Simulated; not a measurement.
# LaSe (Fm-3m): reference runs

Aim: a first look at LaSe with PBE, on the cell as given and on a disturbed one.

All numbers are computed with an electronic-structure code; they aren't measurements. Logs are shortened: lines on timing, memory, paths and dates and some standing lists are left out, and cuts for length are marked.

## 1. The crystal as given

It takes space group Fm-3m (No. 225, cubic). Conventional cell: a = 6.060 Å, b = 6.060 Å, c = 6.060 Å, α = 90.00°, β = 90.00°, γ = 90.00°. Around La (site symmetry m-3m) lie 6 Se at 3.03 Å. Around Se (site symmetry m-3m) lie 6 La at 3.03 Å.

## 2. Single point, PBE

Input file input.yaml:

```yaml
crystal:
  lattice:
    - [0.0, 3.03, 3.03]
    - [3.03, 0.0, 3.03]
    - [3.03, 3.03, 0.0]
  atoms:
    - { symbol: La, position: [0.0, 0.0, 0.0] }
    - { symbol: Se, position: [0.5, 0.5, 0.5] }
hamiltonian:
  xc: pbe
  pseudopotentials: { kind: paw }
kpoints:
  mp_grid: { grid: [8, 8, 8] }
scf:
  occupations: { method: fermi_dirac, width: 0.05 }
output:
  forces: true
  stress: true
  eigenvalues: true
  write_density: true
  write_potential: true
  elf: true
  volumetric_format: npy
```

Potentials or basis: built-in PAW.

On the command line:

```console
dft run input.yaml --threads 1 --pin off --max-ram 2560MiB --backend cpu --events-out ev --progress --plain --runs-dir out
```

The log of the run:

```text
Warning: RAYON_NUM_THREADS=1 ignored (pool sized by the plan → 1); use --threads N
Engine: dft, x86_64-unknown-linux-gnu
Pseudopotentials: kind: paw
Pseudopotential: La, paw, valence charge 11, recommended cutoff 420 eV (normal), La.paw
Pseudopotential: Se, paw, valence charge 16, recommended cutoff 420 eV (normal), Se.paw
Functional definition: PBE
  parameter kappa = 0.804
  parameter beta = 0.06672455060314922
  exchange = pbe_x(kappa = kappa, mu = beta*pi^2/3)
  correlation = pbe_c(beta = beta)
Crystal: 2 atoms, lattice volume = 55.636 Å³
Basis set: ecut = 420 eV, 1067 PW (Γ), exchange–correlation on 60×60×60 points (8 copies of the dense FFT grid, shifted against one another)
Bands: 18, of which v1, the nominal top of the filled ones, is band 14 counted from 1 (13 counted from 0)
Symmetry: 48 space group operations
Space group: Fm-3m (ITA 225), of the structure as read, at distance tolerance 3.8e-5 Å
k-points: 29 of 512
Non-local potential: La, projectors of the file, l = 0: 3, l = 1: 2, l = 2: 2, l = 3: 3
Non-local potential: Se, projectors of the file, l = 0: 2, l = 1: 2, l = 2: 3, l = 3: 1
PAW form: soft (Blöchl's): semilocal exchange-correlation on the pseudo side does not see the compensation charge
PAW one-centre angular grid: La, 590 points (default); XC on 64 Gauss nodes
PAW one-centre angular grid: Se, 590 points (default); XC on 64 Gauss nodes
Initial density: superposition of atomic densities (neutral atoms: chi_scale 0, normalization atom), corrected by the library's trained network
Initial wavefunctions: pseudopotential atomic-orbital guess
Functional: x = pbe(κ = 0.804, μ = 0.2195149727645171), c = pbe(β = 0.06672455060314922)
SCF iter   1: F=—  HF=-11723.155309 eV  |F-HF|=—  |Δ(HF+E_count)|=         —  Δρ=1.19e-3  dr2=7.86e-4  ethr=1.77e-3  ⟨swp⟩=4.0  Hψ=2094  notcnv=0
preconditioner: auto → Kerker (q_TF=auto, 2.419 Å⁻¹)  [metal: Δε(μ)=0.139 eV  Ē_g=11.650 eV  σ=0.050 eV  W_gap=0.48  n_scr=14 (ndim 8)  ℏωp=19.3 eV  f_vac=0.000  D(μ)=1.46/eV (n_scr^D=14)]
SCF iter   2: F=—  HF=-11723.154638 eV  |F-HF|=—  |Δ(HF+E_count)|=   6.71e-4  Δρ=5.62e-4  dr2=1.49e-4  ethr=2.91e-6  ⟨swp⟩=2.1  Hψ=1167  notcnv=0
SCF iter   3: F=—  HF=-11723.154661 eV  |F-HF|=—  |Δ(HF+E_count)|=   2.28e-5  Δρ=1.67e-4  dr2=1.59e-5  ethr=5.50e-7  ⟨swp⟩=2.3  Hψ=904  notcnv=0
SCF iter   4: F=—  HF=-11723.154663 eV  |F-HF|=—  |Δ(HF+E_count)|=   1.51e-6  Δρ=8.50e-5  dr2=5.12e-6  ethr=5.89e-8  ⟨swp⟩=2.0  Hψ=919  notcnv=0
SCF iter   5: F=—  HF=-11723.154665 eV  |F-HF|=—  |Δ(HF+E_count)|=   2.03e-6  Δρ=2.98e-5  dr2=5.91e-7  ethr=1.90e-8  ⟨swp⟩=2.1  Hψ=641  notcnv=0
SCF iter   6: F=-11723.154665 eV  HF=-11723.154665 eV  |F-HF|=2.22e-8  |Δ(HF+E_count)|=   2.86e-7  Δρ=8.35e-6  dr2=4.28e-8  ethr=3.70e-10  ⟨swp⟩=9.0  Hψ=3769  notcnv=0
SCF 1 converged in 6 iterations: F = -11723.154665 eV  dr2 = 4.28e-8
SCF converged after 6 iterations
Free energy (F): -11723.154665 eV
Harris-Foulkes:  -11723.154665 eV  (|F-HF|=2.22e-8)
Internal energy: -11723.142659 eV  (E = F + TS)
E sigma→0 (E₀):  -11723.148662 eV
Entropy (-TS):   -0.012006 eV (-6.003 meV/atom)
Fermi energy:    12.186591 eV
--- Per-component energies (eV) ---
  E_band       = -376.682764
  E_kinetic    = 312.730710
  E_local      = -2810.310540  (includes V_loc(G=0)·N_el)
  E_nonlocal   = -499.432482
  E_hartree    = 1356.541697
  E_xc         = -244.866043
  E_vxc        = -247.607961  (∫ρ·V_xc dr)
  E_paw        = -7328.466396  (= ΣΔE_a)
  E_vpaw       = 154.852454  (= ΣTr[D̂ρ^β])
  E_aug_tail   = -0.000620  (compensation charges beyond the density's cutoff)
  E_ewald      = -2509.338985
  E_smearing   = -0.012006  (= −TS)
  E_closure    = -0.000000  (closes the sum)
  Σ components = -11723.154665   (vs F -11723.154665, Δ=0.00e0)
--- Forces (eV/Å), atoms counted from 1 ---
  atom   1  La    -0.00000000     0.00000000    -0.00000000
  atom   2  Se    -0.00000000    -0.00000000    -0.00000000
  max |Σ_I F_I| component: 1.62e-30 eV/Å
--- Stress (GPa, compression-positive) ---
        1.696179      -0.000000      -0.000000
        0.000000       1.696179       0.000000
       -0.000000      -0.000000       1.696179
  P = ⅓ Tr σ = 1.6962 GPa (16.962 kbar)
--- Band table (eV; the first three rows and the last of 29) ---
  k-point 0: bands = ["-36.2708", "-36.2708", "-36.2617", "-36.2617", "-36.2617", "-21.0490", "-4.6392", "-4.6392", "-4.6392", "-1.9479", "9.2509", "9.2509", "9.2509", "12.3248", "12.3248", "12.3248", "13.2173", "13.2173"]
  k-point 1: bands = ["-36.2708", "-36.2708", "-36.2617", "-36.2617", "-36.2617", "-21.0416", "-4.8275", "-4.6444", "-4.6444", "-1.7141", "8.6681", "8.9265", "8.9265", "12.2835", "12.5297", "12.5297", "13.4976", "13.4976"]
  k-point 2: bands = ["-36.2708", "-36.2708", "-36.2617", "-36.2616", "-36.2616", "-21.0238", "-5.1982", "-4.6569", "-4.6569", "-1.2266", "7.6511", "8.3359", "8.3359", "12.4085", "13.0132", "13.0132", "13.7251", "13.7251"]
  k-point 28: bands = ["-36.2709", "-36.2708", "-36.2616", "-36.2616", "-36.2615", "-20.9820", "-5.0222", "-5.0002", "-5.0002", "-1.3309", "7.6951", "8.4861", "8.4861", "12.6553", "12.6553", "13.7096", "13.7096", "13.7711"]
```

Wall time 1.2 s (1 thread of AMD EPYC 9R45 (Zen 5), shared host); peak memory 0.4 GiB.

Results:

```
Free energy            : -11723.1547 eV
Pressure               : 1.7 GPa
Band gap on the k mesh : none (metal or under the smearing width)
```

Levels at points of the mesh, in eV from the Fermi level:
| k point | band 10 | band 11 | band 12 | band 13 | band 14 | band 15 | band 16 | band 17 |
| --- | --- | --- | --- | --- | --- | --- | --- | --- |
| (0.00, 0.00, 0.00) | -14.13 | -2.94 | -2.94 | -2.94 | 0.14 | 0.14 | 0.14 | 1.03 |
| (0.00, 0.00, -0.50) | -12.81 | -5.61 | -4.46 | -4.46 | 0.97 | 1.33 | 1.33 | 1.62 |
| (0.00, -0.50, -0.50) | -13.97 | -3.71 | -3.12 | -3.12 | -1.75 | 1.47 | 1.47 | 1.57 |

## 3. Single point, PBE (atoms moved at random, drawn with an rms of 0.05 Å)

Input file input.yaml:

```yaml
crystal:
  lattice:
    - [0.0, 3.03, 3.03]
    - [3.03, 0.0, 3.03]
    - [3.03, 3.03, 0.0]
  atoms:
    - { symbol: La, position: [0.007976, 0.002003, -0.011469] }
    - { symbol: Se, position: [0.497053, 0.494489, 0.508516] }
hamiltonian:
  xc: pbe
  pseudopotentials: { kind: paw }
kpoints:
  mp_grid: { grid: [8, 8, 8] }
scf:
  occupations: { method: fermi_dirac, width: 0.05 }
output:
  forces: true
  stress: true
  eigenvalues: true
```

Potentials or basis: built-in PAW.

On the command line:

```console
dft run input.yaml --threads 1 --pin off --max-ram 2560MiB --backend cpu --events-out ev --progress --plain --runs-dir out
```

Wall time 9.5 s (1 thread of AMD EPYC 9R45 (Zen 5), shared host); peak memory 0.61 GiB.

The run converged. Its results:

| Quantity | Value |
| --- | --- |
| Free energy | -11723.1381 eV |
| Pressure | 1.8 GPa |
| Largest force | 0.455 eV/Å |
| Band gap on the k mesh | none (metal or under the smearing width) |

Forces in eV/Å, atoms in the order of the input:
```
La   0.235  0.171 -0.349
Se  -0.235 -0.171  0.349
```

Stress tensor (GPa, compression positive):
```
 1.81 -0.03  0.05
-0.03  1.76  0.04
 0.05  0.04  1.94
```

Levels at points of the mesh, in eV from the Fermi level:
| k point | band 9 | band 10 | band 11 | band 12 | band 13 | band 14 | band 15 | band 16 | band 17 | band 18 |
| --- | --- | --- | --- | --- | --- | --- | --- | --- | --- | --- |
| (0.00, 0.00, 0.00) | -16.82 | -14.13 | -2.95 | -2.95 | -2.95 | 0.14 | 0.15 | 0.16 | 1.04 | 1.05 |
| (0.00, 0.00, -0.50) | -16.86 | -12.81 | -5.61 | -4.46 | -4.46 | 0.96 | 1.33 | 1.33 | 1.62 | 1.62 |
| (0.00, -0.50, 0.00) | -16.86 | -12.81 | -5.61 | -4.46 | -4.45 | 0.97 | 1.33 | 1.33 | 1.62 | 1.62 |
| (0.00, -0.50, -0.50) | -17.03 | -13.96 | -3.71 | -3.15 | -3.12 | -1.71 | 1.47 | 1.48 | 1.58 | 1.58 |
| (-0.50, 0.00, 0.00) | -16.86 | -12.81 | -5.61 | -4.46 | -4.45 | 0.97 | 1.33 | 1.33 | 1.62 | 1.62 |
| (-0.50, 0.00, -0.50) | -17.03 | -13.96 | -3.71 | -3.15 | -3.12 | -1.71 | 1.47 | 1.48 | 1.58 | 1.58 |
| (-0.50, -0.50, 0.00) | -17.03 | -13.96 | -3.70 | -3.13 | -3.12 | -1.73 | 1.47 | 1.47 | 1.58 | 1.58 |
| (-0.50, -0.50, -0.50) | -16.86 | -12.81 | -5.61 | -4.46 | -4.45 | 0.97 | 1.33 | 1.33 | 1.62 | 1.62 |
